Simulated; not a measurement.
**Compressing V₂H: a fit and a missing row**

V₂H, C2/m, a = 4.379 Å, b = 2.919 Å, c = 4.404 Å, β = 97.3°. The structure is a COD entry; whether it is the stable form wasn't checked. The program: PBEsol, PAW, 420 eV, Γ-centred 18×18×10 mesh on 3 atoms, Gaussian smearing 0.10 eV; no spin polarisation. Shape and atoms are relaxed at each volume; pressure is positive in compression.

| V (Å³/atom) | P (GPa) |
| --- | --- |
| 8.749 | ? |
| 9.029 | 6.64 |
| 9.308 | 0.00 |
| 9.587 | -5.70 |
| 9.866 | -10.61 |

**Question.** Take V0 = 9.308 Å³/atom, fit the third-order Birch–Murnaghan form to the other rows, and predict the missing pressure.

**Answer.** With the Eulerian strain f = ½[(V0/V)^(2/3) − 1] and y = P/[3f(1 + 2f)^(5/2)], the form is the line y = B0 + 1.5 B0 (B0′ − 4) f. Rows (f, y): 0.01025, 205.3; -0.00975, 204.7; -0.01903, 204.8. Means f = -0.006177, y = 204.93; Σ(Δf)² = 0.0004478, ΣΔfΔy = 0.008571; the slope is their ratio. y = 205.1 + 19.14 f GPa, so B0 = 205.1 GPa and B0′ = 4 + 2 × (19.14)/(3 × 205.1) = 4.06. At V = 8.749, f = 0.02108, y = 205.50 and P = 14.41 GPa. The run gave 14.35 GPa, so the fit is 0.06 GPa too high, a small miss on the scale of the series. The form still works here, 33 % of the fitted range beyond its end.

Wall-clock times with 3 atoms in the input, where recorded: PBEsol cell relaxation, 98 s on one thread of Arm Neoverse V2; PBEsol fixed-volume relaxation (4 runs), 98 s to 2 min each on one thread of Arm Neoverse V1. This isn't a like-for-like benchmark. The hosts were shared, and the program was a development build.
